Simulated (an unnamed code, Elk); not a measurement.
# CdS: how strain makes field gradients

```yaml
crystal:
  lattice:
    - [0.00000, 2.94295, 2.94295]
    - [2.94295, 0.00000, 2.94295]
    - [2.94295, 2.94295, 0.00000]
  atoms:
    - { symbol: Cd, position: [0.00000, 0.00000, 0.00000] }
    - { symbol: S, position: [0.75000, 0.75000, 0.75000] }
```

Atom numbers follow the list: Cd1, S2.

Structure from Materials Project entry mp-2469 (possibly hypothetical), not relaxed further.

Level of theory: Elk 11.2.3 with local patches, DFT, PBE, all-electron APW+lo, Dirac cores, scalar-relativistic bands.

Settings: a Γ-centred 7×7×7 k mesh, Fermi–Dirac smearing of 0.0272 eV, R·Kmax = 8 on the mean sphere radius, lmax = 10, no spin polarisation; local orbitals for empty d or f shells were added to the species files; the unnamed code's LAPW agrees with Elk's plain run of this crystal within 0.15 eV in the gap (where the two part, Elk's levels and gaps are left out).

The strain is applied along the Cartesian axes of the cell as listed (the other components stay zero). Fractional coordinates are held (clamped ions).

The columns are Cartesian components of the electric field gradient at the nuclei, in 10²¹ V/m².

No spin–orbit coupling: at heavy atoms the gradients can be off by tens of per cent for that reason.

Only quantities that a quadratic follows smoothly over the whole series are listed; rougher ones are left out.

```tsv
εzz	Vzz at Cd1	Vzz at S2
-0.0300	1.00	-0.56
-0.0200	0.66	-0.38
-0.0100	0.33	-0.19
0.0000	0.00	0.00
0.0300	-0.91	0.58
```

Problem. Fit the series and give the gradient–strain slopes.

Solution. Least-squares fits y = p0 + p1 x + p2 x² to the rows give Vzz at Cd1: p1 = -31.9, p2 = 47; Vzz at S2: p1 = 19, p2 = 12. The slopes p1 are in 10²¹ V/m² per unit strain, for clamped ions.

Problem. One run, at εzz = 0.0200, is withheld. Predict its row.

Solution. The fits give -0.62, 0.38; the run gave -0.62, 0.39.

Wall times with 2 atoms in the input: unnamed code, 16 s on one thread (processor not recorded). The unnamed code was a development build.
